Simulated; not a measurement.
# Li2Se (Fm-3m): further runs

One crystal, Li2Se, is run at these levels: LDA, PBEsol, r2SCAN; tasks: band structure.

All numbers are computed with an electronic-structure code; they aren't measurements. Logs are shortened: lines on timing, memory, paths and dates and some standing lists are left out, and cuts for length are marked.

**1. The crystal as given**

It takes space group Fm-3m (No. 225, cubic). Conventional cell: a = 6.005 Å, b = 6.005 Å, c = 6.005 Å, α = 90.00°, β = 90.00°, γ = 90.00°. Se (site symmetry m-3m) is surrounded by 8 Li at 2.60 Å. Around Li (site symmetry -43m) lie 4 Se at 2.60 Å.

**2. Band structure, LDA**

Contents of input.yaml:

```yaml
crystal:
  lattice:
    - [0.0, 3.0025, 3.0025]
    - [3.0025, 0.0, 3.0025]
    - [3.0025, 3.0025, 0.0]
  atoms:
    - { symbol: Se, position: [0.0, 0.0, 0.0] }
    - { symbol: Li, position: [0.75, 0.75, 0.75] }
    - { symbol: Li, position: [0.25, 0.25, 0.25] }
hamiltonian:
  xc: lda
  pseudopotentials: { kind: paw }
kpoints:
  mp_grid: { grid: [8, 8, 8] }
  band_path:
    path:
      - [[0.0, 0.0, 0.0], [0.5, 0.0, 0.5], [0.5, 0.25, 0.75], [0.375, 0.375, 0.75], [0.0, 0.0, 0.0], [0.5, 0.5, 0.5], [0.625, 0.25, 0.625], [0.5, 0.25, 0.75], [0.5, 0.5, 0.5], [0.375, 0.375, 0.75]]
      - [[0.625, 0.25, 0.625], [0.5, 0.0, 0.5]]
    npoints: 14
scf:
  occupations: { method: fermi_dirac, width: 0.05 }
  n_extra_bands: 7
output:
  forces: true
  stress: true
  eigenvalues: true
  fatbands: true
```

Potentials or basis: built-in PAW.

Command:

```bash
dft run input.yaml --threads 2 --pin off --max-ram 5632MiB --backend cpu --events-out ev --progress --plain --runs-dir out
```

Log:

```text
Warning: RAYON_NUM_THREADS=2 ignored (pool sized by the plan → 2); use --threads N
scf.n_extra_bands = 7 over 11 filled bands (N_el = 22.0): the run solves 18 bands
Engine: dft, aarch64-unknown-linux-gnu
Pseudopotentials: kind: paw
Pseudopotential: Se, paw, valence charge 16, recommended cutoff 420 eV (normal), Se.paw
Pseudopotential: Li, paw, valence charge 3, recommended cutoff 420 eV (normal), Li.paw
Functional definition: SPW92
  exchange = slater_x
  correlation = pw_c
Crystal: 3 atoms, lattice volume = 54.135 Å³
Basis set: ecut = 420 eV, 1067 PW (Γ)
Bands: 18, of which v1, the nominal top of the filled ones, is band 11 counted from 1 (10 counted from 0)
Symmetry: 48 space group operations
Space group: Fm-3m (ITA 225), of the structure as read, at distance tolerance 3.8e-5 Å
k-points: 29 of 512
Non-local potential: Se, projectors of the file, l = 0: 2, l = 1: 2, l = 2: 3, l = 3: 1
Non-local potential: Li, projectors of the file, l = 0: 3, l = 1: 2, l = 2: 1
PAW form: soft (Blöchl's): semilocal exchange-correlation on the pseudo side does not see the compensation charge
PAW frozen core: Se, regenerated for the run's functional, and the local potential with it (the file was generated under x = pbe(κ = 0.804, μ = 0.2195149727645171), c = pbe(β = 0.06672455060314922))
PAW one-centre angular grid: Se, 590 points (default); XC on 64 Gauss nodes
PAW one-centre angular grid: Li, 110 points (default); XC on 64 Gauss nodes
Initial density: superposition of atomic densities (neutral atoms: chi_scale 0, normalization atom), corrected by the library's trained network
Initial wavefunctions: pseudopotential atomic-orbital guess
Functional: x = slater, c = lda
SCF iter   1: F=—  HF=-5790.440021 eV  |F-HF|=—  |Δ(HF+E_count)|=         —  Δρ=5.32e-3  dr2=5.35e-3  ethr=1.77e-3  ⟨swp⟩=5.7  Hψ=2345  notcnv=0  defer=16
preconditioner: auto → none  [insulator: Δε(μ)=2.824 eV  Ē_g=12.178 eV  σ=0.050 eV  W_gap=1.00  n_scr=14 (ndim 8)  ℏωp=14.3 eV  f_vac=0.048  D(μ)=0.00/eV (n_scr^D=0)  ε∞_Penn≈2.4]
SCF iter   2: F=—  HF=-5790.431158 eV  |F-HF|=—  |Δ(HF+E_count)|=   8.86e-3  Δρ=2.22e-3  dr2=1.06e-3  ethr=2.43e-5  ⟨swp⟩=2.0  Hψ=1043  notcnv=0  defer=45
SCF iter   3: F=—  HF=-5790.429720 eV  |F-HF|=—  |Δ(HF+E_count)|=   1.44e-3  Δρ=5.02e-4  dr2=1.57e-4  ethr=4.82e-6  ⟨swp⟩=2.0  Hψ=837  notcnv=0  defer=45
SCF iter   4: F=—  HF=-5790.429633 eV  |F-HF|=—  |Δ(HF+E_count)|=   8.67e-5  Δρ=1.21e-4  dr2=5.50e-6  ethr=7.14e-7  ⟨swp⟩=2.0  Hψ=779  notcnv=0  defer=45
SCF iter   5: F=—  HF=-5790.429632 eV  |F-HF|=—  |Δ(HF+E_count)|=   1.05e-6  Δρ=1.23e-5  dr2=8.13e-8  ethr=2.50e-8  ⟨swp⟩=2.0  Hψ=611  notcnv=0  defer=45
SCF iter   6: F=-5790.429632 eV  HF=-5790.429632 eV  |F-HF|=1.63e-8  |Δ(HF+E_count)|=   1.45e-7  Δρ=2.44e-6  dr2=3.64e-9  ethr=3.70e-10  ⟨swp⟩=7.3  Hψ=2182  notcnv=0
SCF 1 converged in 6 iterations: F = -5790.429632 eV  dr2 = 3.64e-9
NSCF: frozen V_eff on 142 k-points
SCF converged after 6 iterations
Free energy (F): -5790.429632 eV
Harris-Foulkes:  -5790.429632 eV  (|F-HF|=1.63e-8)
Internal energy: -5790.429632 eV  (E = F + TS)
E sigma→0 (E₀):  -5790.429632 eV
Fermi energy:    4.599940 eV
--- Per-component energies (eV) ---
  E_band       = -593.635579
  E_kinetic    = 164.554104
  E_local      = -3028.723861  (includes V_loc(G=0)·N_el)
  E_nonlocal   = -655.975932
  E_hartree    = 1431.409236
  E_xc         = -125.995126
  E_vxc        = -127.721179  (∫ρ·V_xc dr)
  E_paw        = -1863.578898  (= ΣΔE_a)
  E_vpaw       = 191.412109  (= ΣTr[D̂ρ^β])
  E_aug_tail   = -0.000446  (compensation charges beyond the density's cutoff)
  E_ewald      = -1714.336072
  E_core_change = 2.217362  (= ΣΔE_core)
  E_smearing   = -0.000000  (= −TS)
  E_closure    = -0.000000  (closes the sum)
  Σ components = -5790.429632   (vs F -5790.429632, Δ=0.00e0)
--- Forces (eV/Å), atoms counted from 1 ---
  atom   1  Se     0.00000000     0.00000000     0.00000000
  atom   2  Li    -0.00000000     0.00000000     0.00000000
  atom   3  Li     0.00000000     0.00000000     0.00000000
  max |Σ_I F_I| component: 1.85e-17 eV/Å
--- Stress (GPa, compression-positive) ---
       -2.599023       0.000000      -0.000000
       -0.000000      -2.599023      -0.000000
       -0.000000       0.000000      -2.599023
  P = ⅓ Tr σ = -2.5990 GPa (-25.990 kbar)
--- Band table (eV; the first three rows and the last of 29) ---
  k-point 0: bands = ["-42.6239", "-42.6239", "-42.6239", "-42.6196", "-42.6196", "-40.5242", "-40.4971", "-8.2794", "3.1731", "3.1731", "3.1731", "6.3625", "8.6558", "8.6558", "8.6558", "13.7652", "13.7652", "13.8818"]
  k-point 1: bands = ["-42.6240", "-42.6239", "-42.6239", "-42.6196", "-42.6196", "-40.5231", "-40.4980", "-8.2323", "2.5046", "3.0788", "3.0788", "6.8616", "8.8853", "8.8853", "9.0271", "12.4593", "12.4593", "13.9963"]
  k-point 2: bands = ["-42.6241", "-42.6239", "-42.6239", "-42.6196", "-42.6196", "-40.5199", "-40.5006", "-8.1126", "1.3892", "2.8770", "2.8770", "7.5239", "9.2007", "9.2007", "9.9196", "12.0986", "12.0986", "14.3915"]
  k-point 28: bands = ["-42.6241", "-42.6241", "-42.6238", "-42.6196", "-42.6196", "-40.5096", "-40.5096", "-7.8132", "1.2596", "1.2596", "1.3805", "8.2057", "9.3595", "11.1267", "11.1267", "14.0313", "14.0313", "15.0848"]
```

Wall time 2.6 s (2 threads of Arm Neoverse V1, shared host); peak memory 0.32 GiB.

Results:

```
Free energy             : -5790.4296 eV
Pressure                : -2.6 GPa
Band gap on the k mesh  : 2.81 eV, indirect (least direct gap 3.19 eV)
Band gap along the path : 2.81 eV, indirect (least direct gap 3.19 eV)
```

Levels at the corners of the path, in eV from the valence-band top:
```
point  band 7  band 8  band 9  band 10  band 11  band 12  band 13  band 14  band 15  band 16
    Γ  -43.67  -11.45    0.00     0.00     0.00     3.19     5.48     5.48     5.48    10.59
    X  -43.68  -10.99   -2.28    -1.46    -1.46     2.81     6.11    10.10    10.10    11.21
    W  -43.68  -10.99   -1.91    -1.91    -1.79     5.03     6.19     7.95     7.95    10.86
    K  -43.68  -11.00   -2.12    -2.07    -1.19     3.96     7.17     8.23     8.79     9.66
    Γ  -43.67  -11.45    0.00     0.00     0.00     3.19     5.48     5.48     5.48    10.59
    L  -43.68  -11.10   -2.93    -0.54    -0.54     4.96     5.83     5.83     7.76    11.27
    U  -43.68  -11.00   -2.12    -2.07    -1.19     3.96     7.17     8.23     8.79     9.66
    W  -43.68  -10.99   -1.91    -1.91    -1.79     5.03     6.19     7.95     7.95    10.86
    L  -43.68  -11.10   -2.93    -0.54    -0.54     4.96     5.83     5.83     7.76    11.27
    K  -43.68  -11.00   -2.12    -2.07    -1.19     3.96     7.17     8.23     8.79     9.66
    U  -43.68  -11.00   -2.12    -2.07    -1.19     3.96     7.17     8.23     8.79     9.66
    X  -43.68  -10.99   -2.28    -1.46    -1.46     2.81     6.11    10.10    10.10    11.21
```

Caveat: the PAW data sets come from PBE, with cores solved anew for the run's functional, which leaves a small shift of forces and pressure. As with any semilocal functional, this LDA gap is likely too small.

**3. Band structure, PBEsol**

input.yaml, as its differences from that of step 2:

```diff
@@ -10,3 +10,3 @@
 hamiltonian:
-  xc: lda
+  xc: pbesol
   pseudopotentials: { kind: paw }
@@ -26,2 +26,6 @@
   eigenvalues: true
-  fatbands: true
+  fatbands: false
+  write_density: true
+  write_potential: true
+  elf: true
+  volumetric_format: npy
```

Potentials or basis: built-in PAW.

Command:

```bash
dft run input.yaml --threads 2 --pin off --max-ram 5632MiB --backend cpu --events-out ev --progress --plain --runs-dir out
```

Wall time 2.1 s (2 threads of Arm Neoverse V1, shared host); peak memory 0.34 GiB.

Results (log left out):

```
Free energy             : -5833.9702 eV
Pressure                : -1.0 GPa
Band gap on the k mesh  : 2.84 eV, indirect (least direct gap 3.24 eV)
Band gap along the path : 2.84 eV, indirect (least direct gap 3.24 eV)
```

Levels at the corners of the path, in eV from the valence-band top:
| point | band 9 | band 10 | band 11 | band 12 | band 13 | band 14 |
| --- | --- | --- | --- | --- | --- | --- |
| Γ | 0.00 | 0.00 | 0.00 | 3.24 | 5.58 | 5.58 |
| X | -2.29 | -1.45 | -1.45 | 2.84 | 6.13 | 10.22 |
| W | -1.91 | -1.91 | -1.78 | 5.03 | 6.29 | 8.00 |
| K | -2.11 | -2.08 | -1.18 | 3.99 | 7.19 | 8.35 |
| Γ | 0.00 | 0.00 | 0.00 | 3.24 | 5.58 | 5.58 |
| L | -2.94 | -0.53 | -0.53 | 5.02 | 5.90 | 5.90 |
| U | -2.11 | -2.08 | -1.18 | 3.99 | 7.19 | 8.35 |
| W | -1.91 | -1.91 | -1.78 | 5.03 | 6.29 | 8.00 |
| L | -2.94 | -0.53 | -0.53 | 5.02 | 5.90 | 5.90 |
| K | -2.11 | -2.08 | -1.18 | 3.99 | 7.19 | 8.35 |
| U | -2.11 | -2.08 | -1.18 | 3.99 | 7.19 | 8.35 |
| X | -2.29 | -1.45 | -1.45 | 2.84 | 6.13 | 10.22 |

Caveat: the PAW data sets come from PBE, with cores solved anew for the run's functional, which leaves a small shift of forces and pressure. PBEsol gaps usually lie below the measured ones, often by a third to a half.

**4. Band structure, r2SCAN**

input.yaml, as its differences from that of step 3:

```diff
@@ -10,3 +10,3 @@
 hamiltonian:
-  xc: pbesol
+  xc: r2scan
   pseudopotentials: { kind: paw }
@@ -27,5 +27 @@
   fatbands: false
-  write_density: true
-  write_potential: true
-  elf: true
-  volumetric_format: npy
```

Potentials or basis: built-in PAW.

Command:

```bash
dft run input.yaml --threads 2 --pin off --max-ram 5632MiB --backend cpu --events-out ev --progress --plain --runs-dir out
```

Log:

```text
Warning: RAYON_NUM_THREADS=2 ignored (pool sized by the plan → 2); use --threads N
scf.n_extra_bands = 7 over 11 filled bands (N_el = 22.0): the run solves 18 bands
[... 2 set-up lines as earlier in the session ...]
Pseudopotential: Se, paw, valence charge 16, recommended cutoff 500 eV (meta_gga), Se.paw
Pseudopotential: Li, paw, valence charge 3, recommended cutoff 500 eV (meta_gga), Li.paw
Functional definition: r2SCAN
  parameter k0 = 0.174
  parameter k1 = 0.065
  parameter a1 = 4.9479
  exchange = r2scan_x(k0 = k0, k1 = k1, a1 = a1)
  correlation = r2scan_c
Crystal: 3 atoms, lattice volume = 54.135 Å³
Basis set: ecut = 500 eV, 1363 PW (Γ), exchange–correlation on 128×128×128 points (64 copies of the dense FFT grid, shifted against one another)
[... 41 lines left out ...]
  E_ewald      = -1714.336072
  E_core_change = -1.764770  (= ΣΔE_core)
  E_smearing   = -0.000000  (= −TS)
  E_closure    = 0.000000  (closes the sum)
  Σ components = -5892.681690   (vs F -5892.681690, Δ=0.00e0)
--- Forces (eV/Å), atoms counted from 1 ---
  atom   1  Se    -0.00000000    -0.00000000     0.00000000
  atom   2  Li    -0.00000000    -0.00000000    -0.00000000
  atom   3  Li    -0.00000000     0.00000000     0.00000000
  max |Σ_I F_I| component: 2.78e-17 eV/Å
--- Stress (GPa, compression-positive) ---
       -0.342373      -0.000000       0.000000
        0.000000      -0.342373      -0.000000
       -0.000000       0.000000      -0.342373
  P = ⅓ Tr σ = -0.3424 GPa (-3.424 kbar)
--- Band table (eV; the first three rows and the last of 29) ---
  k-point 0: bands = ["-43.1267", "-43.1267", "-43.1267", "-43.1218", "-43.1218", "-42.9207", "-42.8977", "-8.6682", "3.1190", "3.1190", "3.1190", "7.1743", "9.4563", "9.4563", "9.4563", "14.3389", "14.3389", "15.0113"]
  k-point 1: bands = ["-43.1273", "-43.1267", "-43.1267", "-43.1218", "-43.1218", "-42.9198", "-42.8979", "-8.6165", "2.4901", "3.0299", "3.0299", "7.6584", "9.6908", "9.6908", "9.8143", "13.2182", "13.2182", "15.0834"]
  k-point 2: bands = ["-43.1290", "-43.1266", "-43.1266", "-43.1218", "-43.1218", "-42.9168", "-42.8988", "-8.4852", "1.3794", "2.8363", "2.8363", "8.3380", "9.9934", "9.9934", "10.7086", "12.8841", "12.8841", "15.4033"]
  k-point 28: bands = ["-43.1298", "-43.1298", "-43.1265", "-43.1218", "-43.1218", "-42.9054", "-42.9054", "-8.1546", "1.2135", "1.2135", "1.3945", "8.7472", "10.2957", "11.9092", "11.9092", "15.2378", "15.2378", "16.0503"]
```

bands.tsv:

```text
# k_distance	band_0	band_1	band_2	band_3	band_4	band_5	band_6	band_7	band_8	band_9	band_10	band_11	band_12	band_13	band_14	band_15	band_16	band_17
# fermi_ev = 4.883556
# lock_threshold_ev = 1e-6
[... 157 lines left out ...]
6.663723	-48.016382	-48.010060	-48.010019	-48.005438	-48.005307	-47.795929	-47.782158	-13.045152	-4.059790	-3.210251	-3.183490	1.753494	5.092018	9.464733	9.491433	10.528768	10.887521	11.108179
6.690147	-48.016410	-48.010029	-48.010018	-48.005439	-48.005306	-47.795996	-47.782094	-13.045280	-4.063214	-3.194590	-3.187853	1.728371	5.075328	9.529043	9.536066	10.636202	10.938159	11.006431
6.716571	-48.016420	-48.010018	-48.010018	-48.005439	-48.005306	-47.796019	-47.782073	-13.045325	-4.064356	-3.189309	-3.189309	1.719919	5.069776	9.551305	9.551305	10.689152	10.955382	10.955382
```

Wall time 5 s (2 threads of Arm Neoverse V1, shared host); peak memory 0.46 GiB.

Results:

```
Free energy             : -5892.6817 eV
Pressure                : -0.3 GPa
Band gap on the k mesh  : 3.48 eV, indirect (least direct gap 4.06 eV)
Band gap along the path : 3.48 eV, indirect (least direct gap 4.06 eV)
```

Levels at the corners of the path, in eV from the valence-band top:
| point | band 9 | band 10 | band 11 | band 12 | band 13 | band 14 |
| --- | --- | --- | --- | --- | --- | --- |
| Γ | 0.00 | 0.00 | 0.00 | 4.06 | 6.34 | 6.34 |
| X | -2.30 | -1.42 | -1.42 | 3.48 | 6.83 | 11.32 |
| W | -1.91 | -1.91 | -1.72 | 5.63 | 7.18 | 8.79 |
| K | -2.08 | -2.08 | -1.16 | 4.64 | 7.93 | 9.35 |
| Γ | 0.00 | 0.00 | 0.00 | 4.06 | 6.34 | 6.34 |
| L | -2.92 | -0.52 | -0.52 | 5.84 | 6.62 | 6.62 |
| U | -2.08 | -2.08 | -1.16 | 4.64 | 7.93 | 9.35 |
| W | -1.91 | -1.91 | -1.72 | 5.63 | 7.18 | 8.79 |
| L | -2.92 | -0.52 | -0.52 | 5.84 | 6.62 | 6.62 |
| K | -2.08 | -2.08 | -1.16 | 4.64 | 7.93 | 9.35 |
| U | -2.08 | -2.08 | -1.16 | 4.64 | 7.93 | 9.35 |
| X | -2.30 | -1.42 | -1.42 | 3.48 | 6.83 | 11.32 |

Caveat: the PAW data sets come from PBE, with cores solved anew for the run's functional, which leaves a small shift of forces and pressure. r2SCAN opens gaps a little over a GGA but as a rule still falls short of measured ones.

**5. Overview**

| level | cutoff (eV) | gap on the mesh (eV) | pressure (GPa) |
| --- | --- | --- | --- |
| LDA | 420 | 2.81 | -2.6 |
| PBEsol | 420 | 2.84 | -1.0 |
| r2SCAN | 500 | 3.48 | -0.3 |

Alike in all rows: task band structure; potentials or basis built-in PAW; no spin polarisation; cell as given; k mesh 8 × 8 × 8; smearing fermi-dirac 0.05 eV.

On the cell as given the gap runs from 2.81 eV (LDA) to 3.48 eV (r2SCAN). The pressure there spans -2.6 GPa (LDA) to -0.3 GPa (r2SCAN); a positive pressure means that this level wants a larger cell, a negative one a smaller.

Caveats: the PAW data sets come from PBE, with cores solved anew for the run's functional, which leaves a small shift of forces and pressure.

Total energies depend on the potentials used, so only differences within one code and one set of settings carry meaning.
